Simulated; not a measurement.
# LiAlO2: one atom moved along a line

Theory: DFT PBE, scalar-relativistic, plane waves, PAW. Settings: plane waves to 420 eV, k-mesh 9×9×9 (Γ-centred), Gaussian smearing 0.05 eV. No spin polarisation. Energies are free energies at this smearing, counted from the undisturbed cell; pressure is positive in compression.

The undisturbed cell (as given, not relaxed at this level; it stands at 7.2 GPa, and it needn't be the usual structure):

```yaml
crystal:
  lattice:
    - [1.39662, 0.80634, 4.70567]
    - [-1.39662, 0.80634, 4.70567]
    - [0.00000, -1.61267, 4.70567]
  atoms:
    - { symbol: Li, position: [0.00000, 0.00000, 0.00000] }
    - { symbol: Al, position: [0.50000, 0.50000, 0.50000] }
    - { symbol: O, position: [0.23861, 0.23861, 0.23861] }
    - { symbol: O, position: [0.76139, 0.76139, 0.76139] }
```

Atom 1 (Li) is moved by x along the Cartesian unit vector (0.707, -0.707, 0.000); the cell and all other atoms stay fixed.

| x (Å) | ΔE (meV/cell) | force along x on the moved atoms (eV/Å) | pressure (GPa) | gap on the mesh (eV) |
| --- | --- | --- | --- | --- |
| -0.6000 | 334.3 | 1.26 | 13.3 | 6.52 |
| -0.2000 | 31.6 | 0.32 | 7.9 | 6.60 |
| 0.0000 | 0.0 | 0.00 | 7.2 | 6.61 |
| 0.1000 | 7.7 | -0.16 | 7.4 | 6.61 |
| 0.3000 | 73.5 | -0.52 | 8.7 | 6.59 |
| 0.4000 | 135.9 | -0.74 | ? | ? |
| 0.5000 | ? | -0.99 | 11.4 | ? |

By symmetry 0.6000 repeats -0.6000, -0.4000 repeats 0.4000, 0.2000 repeats -0.2000 in energy; the slope of the energy along the path changes sign there.

Give the withheld values.

pressure (GPa) at x (Å) = 0.4000: 9.9; gap on the mesh (eV) at x (Å) = 0.4000: 6.58; ΔE (meV/cell) at x (Å) = 0.5000: 222.0; gap on the mesh (eV) at x (Å) = 0.5000: 6.56.

Cost: 7 of the runs behind this (PBE single point; inputs of 4 atoms) took 2 to 12 s of wall time each (median 12 s), on 2 threads (processor not recorded). Launch command: `dft run input.yaml --threads 2 --pin off --max-ram 2560MiB --backend cpu --events-out ev --progress --plain --runs-dir out`. The program was a development build.
